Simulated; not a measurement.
# TlAgTe2: the effect of strain

The system is TlAgTe2.

```xyz
4
Lattice="-1.9796 1.9796 7.6100 1.9796 -1.9796 7.6100 1.9796 1.9796 -7.6100" Properties=species:S:1:pos:R:3 pbc="T T T"
Tl    0.0000    0.0000    0.0000
Te    0.0000    0.0000    9.6038
Te    0.0000    0.0000    5.6162
Ag    0.0000    1.9796    3.8050
```

The cell isn't the ideal one: strained by +1 %.

Alike in all runs:

```yaml
Program: an electronic-structure code
Task: single point
Functional: PBE
Potentials_or_basis: built-in PAW
Cutoff: "420 eV (not typed: the program's choice for these potentials)"
k_mesh: 7 × 7 × 7
Occupations: fermi-dirac, width 0.05 eV
Spin: no spin polarisation
```

```csv
strain,pressure (GPa),largest force (eV/Å)
0.01,2.6,0.31
0.02,?,?
0.04,0.3,0.09
```

Task: What does the run with strain 0.02 give?

Result: Pressure 1.7 GPa; largest force 0.23 eV/Å.

Time and hardware: 3 timed runs behind this (PBE single point; inputs of 4 atoms) took 7.2 to 10 s of wall time each, on 2 threads of Arm Neoverse V1 or Arm Neoverse V2. The hosts were shared, and the program was a development build.
